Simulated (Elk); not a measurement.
## Eigenvalues along a path: BaHg, speed of light × 1.15

```
CELL_PARAMETERS angstrom
4.17876 0.00000 0.00000
0.00000 4.17876 0.00000
0.00000 0.00000 4.17876
ATOMIC_POSITIONS crystal
Ba 0.00000 0.00000 0.00000
Hg 0.50000 0.50000 0.50000
```

The cell is Materials Project entry mp-2197, used as a structure alone.

Computed with Elk 11.2.3 (with local patches); functional PBE, scalar-relativistic. Settings: a Γ-centred 8×8×8 k mesh, Fermi–Dirac smearing of 0.054 eV, R·Kmax = 7.5, lmax = 8, sphere radii Ba 3.08, Hg 3.08 bohr, no spin polarisation. Methods: all-electron APW+lo with Dirac cores.

This run: speed of light scaled by 1.15.

The speed of light is scaled for the sake of the experiment; factors under 1 make relativity stronger than in nature.

Spin–orbit coupling is left out of the bands (the Dirac cores keep it), which matters for the heavy atoms. Elk's basis wasn't converged run by run.

Path points, in fractions of the reciprocal vectors: Γ (0.000, 0.000, 0.000), X (0.000, 0.500, 0.000), M (0.500, 0.500, 0.000), R (0.500, 0.500, 0.500). The distance column jumps between branches of the path. Levels in eV from the Fermi level; bands 10 to 28, counted from the lowest band of the run. The gap is zero.

```
# k(1/Å) point b10 b11 b12 b13 b14 b15 b16 b17 b18 b19 b20 b21 b22 b23 b24 b25 b26 b27 b28
0.000 Γ -13.36 -13.36 -13.36 -7.67 -7.67 -7.48 -7.48 -7.48 -5.73 0.75 0.75 3.61 3.61 3.61 4.67 4.67 4.67 6.10 6.10
0.150 - -13.41 -13.35 -13.35 -7.67 -7.65 -7.47 -7.47 -7.47 -5.60 0.73 0.77 3.18 3.18 3.23 4.67 5.06 5.06 6.02 6.23
0.301 - -13.56 -13.34 -13.34 -7.66 -7.58 -7.47 -7.47 -7.47 -5.25 0.37 0.81 2.54 2.54 2.99 4.66 5.57 5.57 5.77 6.52
0.451 - -13.73 -13.33 -13.33 -7.64 -7.51 -7.48 -7.48 -7.46 -4.73 -0.50 0.86 2.00 2.00 3.55 4.64 5.47 5.94 5.94 6.71
0.601 - -13.86 -13.33 -13.33 -7.64 -7.47 -7.47 -7.46 -7.44 -4.12 -1.43 0.91 1.65 1.65 4.58 4.63 5.23 6.17 6.17 6.64
0.752 X -13.91 -13.32 -13.32 -7.63 -7.47 -7.47 -7.46 -7.42 -3.77 -1.91 0.93 1.53 1.53 4.63 5.13 5.70 5.78 6.25 6.25
0.902 - -13.90 -13.37 -13.32 -7.62 -7.49 -7.48 -7.47 -7.42 -3.80 -1.75 1.05 1.41 1.63 4.42 5.30 5.64 5.72 6.23 6.40
1.053 - -13.87 -13.49 -13.30 -7.59 -7.54 -7.50 -7.50 -7.40 -3.87 -1.29 1.15 1.36 1.93 4.01 5.24 5.59 5.80 6.22 6.26
1.203 - -13.83 -13.63 -13.28 -7.59 -7.58 -7.53 -7.53 -7.36 -3.94 -0.64 0.87 1.65 2.39 3.64 4.91 5.57 5.62 5.74 6.34
1.353 - -13.80 -13.74 -13.26 -7.63 -7.57 -7.56 -7.56 -7.32 -4.00 0.08 0.67 1.53 2.95 3.39 4.94 5.15 5.20 5.73 6.30
1.504 M -13.78 -13.78 -13.25 -7.65 -7.57 -7.56 -7.56 -7.30 -4.02 0.59 0.59 1.18 3.31 3.31 4.54 5.04 5.74 5.74 5.94
1.681 - -13.77 -13.76 -13.26 -7.63 -7.57 -7.56 -7.55 -7.33 -4.01 0.03 0.63 1.62 2.91 3.36 5.06 5.07 5.17 5.57 6.55
1.858 - -13.72 -13.68 -13.29 -7.59 -7.57 -7.54 -7.50 -7.39 -4.10 -0.40 0.71 1.81 2.45 3.53 4.43 4.90 5.83 6.01 6.55
2.035 - -13.63 -13.58 -13.31 -7.60 -7.53 -7.52 -7.48 -7.47 -4.51 -0.13 0.78 1.69 2.31 3.80 4.00 4.77 6.26 6.30 6.32
2.212 - -13.51 -13.47 -13.34 -7.63 -7.57 -7.50 -7.49 -7.46 -5.09 0.54 0.79 1.73 2.55 3.77 4.15 4.85 6.11 6.16 6.23
2.390 - -13.40 -13.39 -13.35 -7.66 -7.64 -7.48 -7.48 -7.47 -5.56 0.76 0.76 2.67 3.11 3.65 4.50 4.91 5.31 6.11 6.14
2.567 Γ -13.36 -13.36 -13.36 -7.67 -7.67 -7.48 -7.48 -7.48 -5.73 0.75 0.75 3.61 3.61 3.61 4.67 4.67 4.67 6.10 6.10
2.753 - -13.39 -13.38 -13.38 -7.65 -7.65 -7.48 -7.48 -7.47 -5.54 0.77 0.77 2.55 3.34 3.34 4.84 4.84 5.15 6.15 6.19
2.939 - -13.47 -13.43 -13.43 -7.59 -7.59 -7.49 -7.49 -7.48 -5.04 0.81 0.81 1.44 2.73 2.73 5.31 5.31 5.32 6.26 6.32
3.125 - -13.55 -13.52 -13.52 -7.53 -7.53 -7.52 -7.49 -7.49 -4.46 0.64 0.64 1.05 2.39 2.39 5.11 5.92 5.92 6.34 6.41
3.311 - -13.62 -13.60 -13.60 -7.57 -7.51 -7.51 -7.44 -7.44 -3.96 0.04 0.04 1.35 2.76 2.76 4.01 6.26 6.44 6.44 6.57
3.497 - -13.68 -13.67 -13.67 -7.57 -7.50 -7.50 -7.37 -7.37 -3.50 -0.61 -0.61 1.05 3.58 3.58 3.70 6.48 6.70 6.70 6.70
3.683 - -13.72 -13.72 -13.72 -7.52 -7.49 -7.49 -7.32 -7.32 -2.89 -1.08 -1.08 -0.33 4.59 4.59 4.77 6.61 6.61 6.80 6.81
3.869 R -13.74 -13.74 -13.74 -7.49 -7.49 -7.49 -7.30 -7.30 -2.32 -1.24 -1.24 -1.24 5.36 5.36 5.36 6.10 6.10 6.83 6.83
4.046 - -13.75 -13.72 -13.71 -7.51 -7.50 -7.49 -7.33 -7.31 -2.86 -1.10 -1.08 -0.39 4.46 4.58 5.20 6.34 6.69 6.77 6.81
4.223 - -13.77 -13.64 -13.63 -7.57 -7.52 -7.48 -7.39 -7.33 -3.42 -0.72 -0.70 1.08 3.34 3.46 4.67 6.38 6.40 6.62 6.63
4.401 - -13.80 -13.54 -13.53 -7.60 -7.53 -7.48 -7.48 -7.36 -3.74 -0.65 -0.10 2.36 2.56 2.98 4.03 6.06 6.08 6.29 6.57
4.578 - -13.85 -13.43 -13.43 -7.57 -7.56 -7.51 -7.48 -7.39 -3.83 -1.13 0.60 1.59 2.46 3.48 5.01 5.80 5.84 5.90 6.42
4.755 - -13.89 -13.35 -13.35 -7.61 -7.51 -7.47 -7.47 -7.41 -3.80 -1.69 1.10 1.24 1.80 4.29 5.37 5.70 5.72 6.30 6.35
4.932 X -13.91 -13.32 -13.32 -7.63 -7.47 -7.47 -7.46 -7.42 -3.77 -1.91 0.93 1.53 1.53 4.63 5.13 5.70 5.78 6.25 6.25
5.995 R -13.74 -13.74 -13.74 -7.49 -7.49 -7.49 -7.30 -7.30 -2.32 -1.24 -1.24 -1.24 5.36 5.36 5.36 6.10 6.10 6.83 6.83
6.183 - -13.75 -13.75 -13.67 -7.51 -7.49 -7.49 -7.34 -7.30 -2.91 -1.05 -1.05 -0.33 4.02 5.19 5.19 6.07 6.73 6.74 6.74
6.371 - -13.76 -13.76 -13.51 -7.56 -7.52 -7.52 -7.43 -7.30 -3.54 -0.52 -0.52 1.21 2.53 4.61 4.61 6.02 6.23 6.23 6.84
6.559 - -13.78 -13.78 -13.33 -7.62 -7.56 -7.56 -7.53 -7.30 -3.90 0.18 0.18 1.53 2.97 3.78 3.78 5.85 5.85 5.96 6.23
6.747 M -13.78 -13.78 -13.25 -7.65 -7.57 -7.56 -7.56 -7.30 -4.02 0.59 0.59 1.18 3.31 3.31 4.54 5.04 5.74 5.74 5.94
```

Run time: the Elk run behind this (2 atoms in its input) took 28 s on one thread of Arm Neoverse V2. The command was `OMP_NUM_THREADS=1 elk`. The host was shared with other jobs.
